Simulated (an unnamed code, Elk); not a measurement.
# Band structure of MnO

```yaml
crystal:
  lattice:
    - [0.00000, 2.22200, 2.22200]
    - [2.22200, 0.00000, 2.22200]
    - [2.22200, 2.22200, 0.00000]
  atoms:
    - { symbol: Mn, position: [0.00000, 0.00000, 0.00000] }
    - { symbol: O, position: [0.50000, 0.50000, 0.50000] }
```

Atoms are numbered in the order listed.

Conventional cell: a = 4.444 Å, b = 4.444 Å, c = 4.444 Å, α = 90.00°, β = 90.00°, γ = 90.00°. Mn (atom 1) is surrounded by 6 O at 2.22 Å. Around O (atom 2) lie 6 Mn at 2.22 Å.

The cell is COD entry 1514105, as deposited and not checked against the literature; nothing was relaxed.

Semilocal functionals without U often leave such compounds metallic or with too small a gap, and the real magnetic order may differ.

Runs of this kind can end on a higher state of the open shell or of the magnetic order, so this needn't be the ground state of the method.

Computed with DFT, PBE, all-electron APW+lo, Dirac cores, scalar-relativistic bands in Elk 11.2.3 with local patches.

Numerical set-up: a Γ-centred 11×11×11 k mesh, Fermi–Dirac smearing of 0.0272 eV, R·Kmax = 8 on the mean sphere radius, lmax = 10, spin-polarised from start moments Mn1 up, ending with a cell moment of 4.79 μB; the unnamed code's LAPW agrees with Elk's plain run of this crystal in finding no gap and within 0.2 μB a magnetic atom in the moment (where the two part, Elk's levels and gaps are left out).

Points in fractions of the reciprocal vectors of this cell: Γ (0, 0, 0), X (0.5, 0, 0.5), U (0.625, 0.25, 0.625), K (0.375, 0.375, 0.75), L (0.5, 0.5, 0.5), W (0.5, 0.25, 0.75). The path joins them by straight lines in the order Γ–X–U–K–Γ–L–W–X; legs that retrace an earlier one aren't tabulated. Energies are in eV from the Fermi level.

**Question.** Is there a gap?

**Answer.** none: bands cross the Fermi level, a metal.

**Question.** List the levels between -8 and 6 eV at the symmetry points.

**Answer.** 
Γ spin-up: -3.75 (×3), -3.21 (×3), -2.67 (×2), -0.50
Γ spin-down: -3.36 (×3), 0.75 (×3), 0.80, 1.40 (×2)
X spin-up: -6.98, -4.79 (×2), -4.21, -2.25, -2.03 (×2), -1.90, 5.04
X spin-down: -6.42, -4.34 (×2), -0.82, 1.99, 2.19, 2.43 (×2)
U spin-up: -6.73, -6.57, -5.57, -3.04, -2.18, -1.96, -1.63, -0.95
U spin-down: -6.06, -5.70, -4.64, 0.45, 2.17, 2.22, 2.38, 2.84
K spin-up: -6.73, -6.57, -5.57, -3.04, -2.18, -1.96, -1.63, -0.95
K spin-down: -6.06, -5.70, -4.64, 0.45, 2.17, 2.22, 2.38, 2.84
L spin-up: -6.11 (×2), -2.31 (×2), -1.87, 0.23 (×2), 3.50
L spin-down: -7.37, -4.85 (×2), 1.94, 1.99 (×2), 3.67 (×2), 4.55
W spin-up: -6.43 (×2), -6.19, -2.42 (×2), -2.03, -1.98, -0.92
W spin-down: -5.69 (×2), -5.22, 1.29 (×2), 2.17, 2.43, 2.94

Wall-clock times with 2 atoms in the input: unnamed code, 41 s on one thread (processor not recorded). Some hosts were shared with other jobs. The unnamed code was a development build.
